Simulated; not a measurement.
Crystal: VRu.

```
Ru V
1.0
     2.94400    0.00000    0.00000
     0.00000    2.94400    0.00000
     0.00000    0.00000    3.12600
Ru V
1 1
Direct
  0.00000 0.00000 0.00000
  0.50000 0.50000 0.50000
```

- Program: an electronic-structure code
- Task: single point
- Functional: PBE
- Potentials or basis: built-in PAW
- Cutoff: 420 eV (not typed: the program's choice for these potentials)
- k mesh: 9 × 9 × 9
- Occupations: fermi-dirac, width 0.05 eV
- Spin: collinear spin, ferromagnetic start
- Starting moments: [1.0, 2.0] μB

On this cell: pressure 1.2 GPa; largest force under 0.003 eV/Å; net moment 0.40 μB per cell; site moments Ru +0.01; V +0.35 μB; band gap on the k mesh none (metal or under the smearing width).

The same run follows on a disturbed copy (atoms moved at random, drawn with an rms of 0.05 Å):

```
Ru V
1.0
     2.94400    0.00000    0.00000
     0.00000    2.94400    0.00000
     0.00000    0.00000    3.12600
Ru V
1 1
Direct
  0.01096 0.99818 0.99825
  0.49308 0.46526 0.50695
```

What does the disturbed cell give?

The energy (extrapolated to zero smearing) moves by +6.0 meV/atom; pressure 1.9 GPa; largest force 0.258 eV/Å; net moment 0.38 μB per cell; site moments Ru +0.01; V +0.32 μB; band gap on the k mesh none (metal or under the smearing width).

Forces on the atoms (eV/Å):
```
Ru  -0.129 -0.220  0.042
V    0.129  0.220 -0.042
```

Stress tensor (GPa, compression positive):
```
 3.91  0.33 -0.06
 0.33  3.33 -0.11
-0.06 -0.11 -1.43
```

Of two timed runs behind this (PBE single point; inputs of 2 atoms), the shorter needed 9.1 s of wall time and the longer 69 s, on 2 threads of Arm Neoverse V2. Launch command: `dft run input.yaml --threads 2 --pin off --max-ram 5120MiB --backend cpu --events-out ev --progress --plain --runs-dir out`. The hosts were shared, so the times are rough. The program was a development build.
